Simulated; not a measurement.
CuO:

```xyz
4
Lattice="0.0000 -2.1166 -2.1166 -2.1166 0.0000 -2.1166 2.1166 2.1166 -4.2331" Properties=species:S:1:pos:R:3 pbc="T T T"
Cu    0.0233   -0.0336   -4.1419
Cu    0.0233    2.0829   -6.2584
O    -0.0233    0.0336   -6.4409
O    -0.0233    0.0336   -2.2078
```

The cell comes from a database or a generator and needn't be the stable form of this composition.

The cell isn't the ideal one: all O atoms moved 0.2 Å in one direction.

* Program: an electronic-structure code
* Task: relaxation of cell and atoms
* Functional: PBE
* Potentials or basis: built-in PAW earlier set
* Cutoff: 930 eV (not typed: the program's choice for these potentials)
* k mesh: 10 × 10 × 6
* Occupations: fermi-dirac, width 0.05 eV
* Spin: no spin polarisation

At the start: volume 9.48 Å³/atom.

Task: Where does the relaxation end?

Result: It ends after 6 steps and the volume is 9.56 Å³/atom (+0.8 %); space group Fm-3m (No. 225, to 0.05 Å).

The path:
| step | energy change (eV) | largest force (eV/Å) | volume (Å³) |
| --- | --- | --- | --- |
| 1 | 0.0000 | 1.2002 | 37.93 |
| 2 | -0.0751 | 0.9604 | 38.22 |
| 3 | -0.2322 | 0.0121 | 38.20 |
| 4 | -0.2324 | 0.0043 | 38.22 |
| 5 | -0.2326 | 0.0001 | 38.22 |
| 6 | -0.2326 | 0.0001 | 38.22 |

Final structure:
```yaml
crystal:
  lattice:
    - [0.00040, -2.12432, -2.11749]
    - [-2.12321, 0.00012, -2.11721]
    - [2.12513, 2.12539, -4.23645]
  atoms:
    - { symbol: Cu, position: [0.50000, 0.50000, 0.50000] }
    - { symbol: Cu, position: [0.00000, 0.00000, 0.00000] }
    - { symbol: O, position: [0.75000, 0.75000, 0.75000] }
    - { symbol: O, position: [0.25000, 0.25000, 0.25000] }
```

Caveat: the plane-wave basis is chosen anew once the cell has moved, so the energies of steps on either side of that aren't comparable; the run has no spin polarisation.

Cost: the PBE cell relaxation behind this (4 atoms in its input) needed 5.8 min on 2 threads of Arm Neoverse V2, with a peak memory of 1.1 GiB. Command: `dft run input.yaml --threads 2 --pin off --max-ram 5632MiB --backend cpu --events-out ev --progress --plain --runs-dir out`. The host was shared, and the program was a development build.
